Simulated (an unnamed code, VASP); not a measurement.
# InP: VASP beside the unnamed code

```
In P
1.0
     0.00000    2.95357    2.95357
     2.95357    0.00000    2.95357
     2.95357    2.95357    0.00000
In P
1 1
Direct
  0.00000 0.00000 0.00000
  0.25000 0.25000 0.25000
```

Alike in both runs: functional r2SCAN; k mesh 8 × 8 × 8; occupations gaussian, width 0.02 eV; no spin polarisation.

The unnamed code relaxed the structure, and its values are those at the end. VASP's run is a single point on that final structure, the one shown.

|  | VASP | unnamed code |
| --- | --- | --- |
| version | VASP 6.6.1 | unnamed code |
| potentials or method | VASP PAW PBE potentials, release 64 (In_d, P) | scalar-relativistic, plane waves, PAW |
| plane-wave cutoff (eV) | 520 | 500 |
| valence electrons in the cell | 18 | 18 |

The unnamed code gave:

```
gap on the k mesh at the Fermi level (eV) : 1.03
least direct gap on the mesh (eV)         : 1.03
pressure (GPa)                            : 0.0
```

What did VASP give for the same quantities?

gap on the k mesh at the Fermi level (eV): 1.03; least direct gap on the mesh (eV): 1.03; pressure (GPa): -0.1.

Caveats: the PAW data sets were made with another functional, which shifts forces and pressure a little (VASP); spin-orbit coupling is left out, which moves the levels of the heavy elements. r2SCAN opens gaps a little over a GGA but as a rule still falls short of measured ones.

Run times:

|  | VASP | unnamed code |
| --- | --- | --- |
| wall time | not given | 34 s |
| run on | 1 core | 2 threads |
| processor | Intel Xeon Platinum 8488C (Sapphire Rapids) | Intel Xeon at 2.5 GHz (Skylake/Cascade Lake) |
| launch command | `mpirun -np 1 vasp_std > vasp.out` | `dft run input.yaml --threads 2 --pin off --max-ram 5120MiB --backend cpu --events-out ev --progress --plain --runs-dir out` |

Each run was timed once on a host shared with other jobs, which can slow it. The unnamed code's time covers its whole relaxation, of 4 steps. The unnamed code was a development build.
